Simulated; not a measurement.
The system is BaH2.

```
Ba H
1.0
     4.46203    0.00000    0.00000
    -2.23101    3.86423    0.00000
     0.00000    0.00000    6.05529
Ba H
2 4
Direct
  0.33333 0.66667 0.25000
  0.66667 0.33333 0.75000
  0.00000 0.00000 0.00000
  0.00000 0.00000 0.50000
  0.66667 0.33333 0.25000
  0.33333 0.66667 0.75000
```

The cell comes from a database or a generator and needn't be the stable form of this composition.

Base run:

* Program: an electronic-structure code
* Functional: LDA
* Potentials or basis: built-in PAW
* Cutoff: 420 eV (not typed: the program's choice for these potentials)
* k mesh: 7 × 7 × 5
* Occupations: fermi-dirac, width 0.05 eV
* Spin: no spin polarisation

Its results: band gap on the k mesh 1.68 eV, indirect (least direct gap 2.56 eV); pressure -3.5 GPa.

**Question.** The run is repeated on the same cell with these changes: functional from LDA to PBE. What comes out?

**Answer.** Band gap on the k mesh 1.99 eV, indirect (least direct gap 2.84 eV); pressure -0.5 GPa.

PBE binds less tightly than LDA, so the same cell stands under more pressure.

Caveats: the k mesh misses the band edges, so the gap on the mesh is wider than the one along the path; spin-orbit coupling is left out, which moves the levels of the heavy elements; the PAW data sets come from PBE, with cores solved anew for the run's functional, which leaves a small shift of forces and pressure (some runs).

Wall-clock times with 6 atoms in the input: PBE band structure, 6.7 s on 2 threads of Arm Neoverse V2; LDA band structure, 14 s on one thread of Intel Xeon at 2.3 GHz. Launch command of the longer: `dft run input.yaml --threads 1 --pin off --max-ram 3584MiB --backend cpu --events-out ev --progress --plain --runs-dir out`. This isn't a like-for-like benchmark. The hosts were shared, so the times are rough. The program was a development build.
